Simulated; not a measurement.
Tetragonal deformation path in CsHgBr$_{3}$

The calculation used DFT r2SCAN, scalar-relativistic, plane waves, PAW. The runs took a 500 eV cutoff, a Γ-centred 10×10×10 mesh and Gaussian smearing (0.15 eV). Spin–orbit coupling is left out, which can shift energies with elements as heavy as these. No spin polarisation. Energies are free energies at this smearing, counted from the undisturbed cell; pressure is positive in compression.

Zero of the scan (as given, not relaxed at this level; it stands at -2.0 GPa, and it needn't be the usual structure):

```
CELL_PARAMETERS angstrom
5.77000 0.00000 0.00000
0.00000 5.77000 0.00000
0.00000 0.00000 5.77000
ATOMIC_POSITIONS crystal
Cs 0.00000 0.00000 0.00000
Hg 0.50000 0.50000 0.50000
Br 0.00000 0.50000 0.50000
Br 0.50000 0.00000 0.50000
Br 0.50000 0.50000 0.00000
```

At fixed volume and fractional coordinates, lengths along (0.000, 0.000, 1.000) are scaled against those across it; ρ is that ratio over its starting value. The cell is metallic on the mesh throughout.

```
    ρ  ΔE (meV/atom) pressure (GPa)
0.707          314.1             2.9
0.850           43.0            -1.1
1.000            0.0            -2.0
1.200           36.5            -0.9
1.414          149.2             2.0
```

Symmetry holds off the tilts and polar distortions that many cubic perovskites undergo.

Cost: 5 of the runs behind this (r2SCAN single point; inputs of 5 atoms) needed 38 s to 1.8 min of wall time each (median 1.8 min), on one thread of Arm Neoverse V1 or Arm Neoverse V2. Launch command: `dft run input.yaml --threads 1 --pin off --max-ram 2560MiB --backend cpu --events-out ev --progress --plain --runs-dir out`. The hosts were shared, so the times are rough. The program was a development build.
